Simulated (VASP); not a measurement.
Hf2S:

```
Hf S
1.0
     3.37427    0.00000    0.00000
    -1.68714    2.92221    0.00000
     0.00000    0.00000   11.71741
Hf S
4 2
Direct
  0.33333 0.66667 0.10019
  0.66667 0.33333 0.60019
  0.33333 0.66667 0.39981
  0.66667 0.33333 0.89981
  0.00000 0.00000 0.25000
  0.00000 0.00000 0.75000
```

The cell comes from a database or a generator and needn't be the stable form of this composition.

| Quantity | Value |
| --- | --- |
| Program | VASP 6.6.1 |
| Task | single point |
| Functional | PBE |
| Potentials or basis | VASP PAW PBE potentials, release 64 (Hf_pv, S) |
| Cutoff | 900 eV |
| k mesh | 13 × 13 × 4 |
| Occupations | gaussian, width 0.05 eV |
| Spin | no spin polarisation |

On this cell: pressure 1.6 GPa; largest force 0.116 eV/Å; band gap on the k mesh none (metal or under the smearing width).

The same run follows on a disturbed copy (grid = ENCUT=900 k=13x13x4 ISMEAR=0 SIGMA=0.05 PREC=Accurate EDIFF=1e-08 LREAL=False ADDGRID=False LASPH=True; atoms moved at random, drawn with an rms of 0.1 Å):

```
Hf S
1.0
     3.37427    0.00000    0.00000
    -1.68714    2.92221    0.00000
     0.00000    0.00000   11.71741
Hf S
4 2
Direct
  0.35551 0.66886 0.10347
  0.65739 0.34321 0.60281
  0.34385 0.67048 0.39664
  0.66621 0.34154 0.90342
  0.99036 0.01196 0.24890
  0.98487 0.99516 0.75288
```

**Question.** What does the disturbed cell give?

**Answer.** The energy (extrapolated to zero smearing) moves by +13.4 meV/atom; pressure 1.9 GPa; largest force 0.808 eV/Å; band gap on the k mesh none (metal or under the smearing width).

Forces in eV/Å, atoms in the order of the input:
```
Hf  -0.651  0.086 -0.211
Hf   0.112 -0.188 -0.128
Hf  -0.387  0.083  0.434
Hf   0.037 -0.172 -0.346
S    0.756 -0.107  0.264
S    0.132  0.298 -0.014
```

Stress tensor (GPa, compression positive):
```
1.25 0.12 0.06
0.12 1.87 0.10
0.06 0.10 2.54
```

Cost: of two timed runs behind this (PBE single point; inputs of 6 atoms), the shorter needed 4.5 min of wall time and the longer 28 min, on one MPI rank of Intel Xeon 6975P-C (Granite Rapids). Launch command: `mpirun -np 1 vasp_std > vasp.out`. The hosts were shared with other jobs, which can slow a run.
